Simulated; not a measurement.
**SiF4: reading a single point**

```
CELL_PARAMETERS angstrom
-2.71416 2.71416 2.71416
2.71416 -2.71416 2.71416
2.71416 2.71416 -2.71416
ATOMIC_POSITIONS crystal
Si 0.00000 0.00000 0.00000
F 0.34400 0.34400 0.34400
F 0.65600 0.00000 0.00000
F 0.00000 0.00000 0.65600
F 0.00000 0.65600 0.00000
```

Method: PBE, no spin polarisation; PAW, plane waves to 420 eV, 7×7×7 Γ-centred mesh, fermi-dirac occupations (width 0.1 eV), atoms fixed.

Band edges: Within 0.7 eV of the edges, the states project mainly on F p (99 %) below the gap and on Si s (56 %) and F p (16 %) above it.
Electronic structure: The gap is 7.29 eV, indirect (the least direct gap found is 7.95 eV).
Stress: The pressure is -5.0 GPa (compression positive), so with the atoms held at these fractions the cell would first shrink; the forces are large, so a full relaxation may end otherwise.
Charges: Bader charges in e: Si +3.30, F -0.83. In the mean Si gives up most and F takes most.
Formation energy: -3.12 eV an atom against the elements' usual phases (free molecules for gases, crystals otherwise, with no correction for O₂ or N₂), so it is bound against them; other compounds may still compete. Relaxing would lower it.

Origin: a database entry at a rescaled volume.

Time and hardware: the run behind this (5 atoms in its input) took 29 s of wall time on one thread (processor not recorded). The program was a development build.
